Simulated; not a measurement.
**SnSeS: equation of state with r2SCAN**

SnSeS:

```
Sn Se S
1.0
     3.76020    0.00000    0.00000
    -1.88010    3.25643    0.00000
     0.00000    0.00000    6.36403
Sn Se S
1 1 1
Direct
  0.33333 0.66667 0.00765
  0.00000 0.00000 0.75771
  0.66667 0.33333 0.23464
```

The cell comes from a database or a generator and needn't be the stable form of this composition.

* Program: an electronic-structure code
* Task: equation of state
* Functional: r2SCAN
* Potentials or basis: all-electron LAPW, scalar-relativistic
* Basis error allowed: 0.002 eV/atom
* k mesh: 8 × 8 × 4
* Occupations: fermi-dirac, width 0.05 eV
* Spin: no spin polarisation

```
Equilibrium volume                        : 25.95 Å³/atom
Bulk modulus at fixed shape and positions : 70 GPa
Pressure derivative of the bulk modulus   : 4.7
```

Energy against volume, from the lowest point:
```
volume (Å³/atom)  energy (meV/atom)
          24.417              22.43
          24.936               9.45
          25.456               2.17
          25.975               0.00
          26.495               2.40
          27.015               8.85
          27.534              18.92
```

All runs of the series together: 2.1 min on 2 threads of Arm Neoverse V2 (shared host).

Caveat: the cell was scaled at fixed shape and fractional positions, which overstates the stiffness of a crystal with free parameters, most of all of layers and chains.
